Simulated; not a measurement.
## EuZn₂Sb₂

The computed numbers are results of PBE+U (U_eff = 6 eV on Eu 4f), scalar-relativistic (collinear spin) in a plane-wave PAW code at 420 eV, 6×6×4 k-mesh, Gaussian smearing of 0.05 eV. The datasets are the program's generated set soft_2.

```cif
data_structure
_symmetry_space_group_name_H-M 'P-3m1'
_symmetry_Int_Tables_number 164
_cell_length_a 4.5591
_cell_length_b 4.5591
_cell_length_c 7.5915
_cell_angle_alpha 90.000
_cell_angle_beta 90.000
_cell_angle_gamma 120.000
_cell_volume 136.65
loop_
_atom_site_label
_atom_site_type_symbol
_atom_site_symmetry_multiplicity
_atom_site_Wyckoff_symbol
_atom_site_fract_x
_atom_site_fract_y
_atom_site_fract_z
_atom_site_occupancy
Eu1 Eu 1 a 0.00000 0.00000 0.00000 1
Sb1 Sb 2 d 0.66667 0.33333 0.73312 1
Zn1 Zn 2 d 0.66667 0.33333 0.36321 1
```

The chain of runs began from a structure of the Materials Project database, expanded in volume; all values here are this work's own. Such entries can be computed or ordered models and not known phases.

Magnetic state: ferromagnetic, site spin moments Eu 6.94 μB.

Task: Which orbitals carry the states at the Fermi level, and how many states are there?

Result: Within 0.1 eV of it: Sb 5p 74 %, Zn 4s 10 %, Eu 5d 9 % (shares among the projected shells). The density of states at the Fermi level is about 0.19 states/eV per cell, averaged over 0.3 eV.

Density of states (tetrahedra, averaged over 0.5 eV; states/eV per cell of 5 atoms; energy in eV from the Fermi level):

```tsv
E (eV)	DOS
-6.60	0.0
-6.10	0.0
-5.60	0.0
-5.10	1.6
-4.60	3.0
-4.10	2.2
-3.60	0.8
-3.10	1.4
-2.60	6.0
-2.10	13.8
-1.60	3.7
-1.10	3.8
-0.60	1.4
-0.10	0.3
0.40	0.4
0.90	1.9
1.40	2.4
1.90	3.5
2.40	3.9
2.90	3.5
3.40	4.3
3.90	4.9
```

Formal charges Eu²⁺, Sb³⁻, Zn²⁺ leave Eu²⁺ with an open 4f⁷ shell. The run still finds no gap: within 0.1 eV of the Fermi level the projected states are 74 % Sb 5p.

Hund's first rule gives Eu²⁺ with 7 f electrons 7 unpaired spins, a spin moment of 7 μB; the run has 6.94 μB on Eu (atomic spheres) and 7.00 f electrons on orthogonalised orbitals. The moment is close to the ion's, so in this run the shell is localised and nearly fully polarised.

No spin–orbit coupling, a notable omission for heavy elements. The run wasn't fully tested for a lower electronic state. Site moments are of spin, integrated over atomic spheres. Only parallel moments were tried, so the real magnetic order may be another.

The run behind this (5 atoms in its input, 3 SCF iterations) needed 57 s of wall time on 4 threads of Arm Neoverse V1, with a peak memory of 1.6 GiB. Command: `dft run input.yaml --threads 4 --pin off --max-ram 7168MiB --backend cpu --events-out ev --progress --plain --runs-dir out`. The host was shared, so the time is rough. The program was a development build.
